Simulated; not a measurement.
Crystal: GaN.

```xyz
2
Lattice="0.0000 2.1352 2.1352 2.1352 0.0000 2.1352 2.1352 2.1352 0.0000" Properties=species:S:1:pos:R:3 pbc="T T T"
Ga    0.0000    0.0000    0.0000
N     2.1352    2.1352    2.1352
```

Measurements of this composition are mostly on another form, of space group No. 186.

- Program: an electronic-structure code
- Task: single point
- Functional: PBE
- Potentials or basis: built-in PAW
- Cutoff: 420 eV (not typed: the program's choice for these potentials)
- k mesh: 11 × 11 × 11
- Occupations: fermi-dirac, width 0.05 eV
- Spin: no spin polarisation

On this cell: pressure -0.3 GPa; largest force zero by symmetry; band gap on the k mesh 0.55 eV, indirect (least direct gap 2.36 eV).

The same run follows on a disturbed copy (atoms moved at random, drawn with an rms of 0.05 Å):

```
Ga N
1.0
     0.00000    2.13524    2.13524
     2.13524    0.00000    2.13524
     2.13524    2.13524    0.00000
Ga N
1 1
Direct
  0.99088 0.01270 0.00046
  0.50396 0.47692 0.50619
```

Task: What changes?

Result: The energy moves by +3.8 meV/atom; pressure 0.5 GPa; largest force 0.171 eV/Å; band gap on the k mesh 0.56 eV, indirect (least direct gap 2.33 eV).

Forces in eV/Å, atoms in the order of the input:
```
Ga  -0.127  0.072 -0.090
N    0.127 -0.072  0.090
```

Stress tensor (GPa, compression positive):
```
 1.13 -0.04  0.04
-0.04  0.07 -0.03
 0.04 -0.03  0.38
```

Caveats: odd divisions of the mesh miss points on the zone boundary, where band edges often lie, so the gap on the mesh can be too wide.

A k mesh can miss the band edges.

Timing: of two timed runs behind this (PBE single point; inputs of 2 atoms), the shorter took 0.58 s of wall time and the longer 5.2 s, on 2 threads of Intel Xeon Platinum 8488C (Sapphire Rapids). Launch command: `dft run input.yaml --threads 2 --pin off --max-ram 5120MiB --backend cpu --events-out ev --progress --plain --runs-dir out`. The hosts were shared with other jobs. The program was a development build.
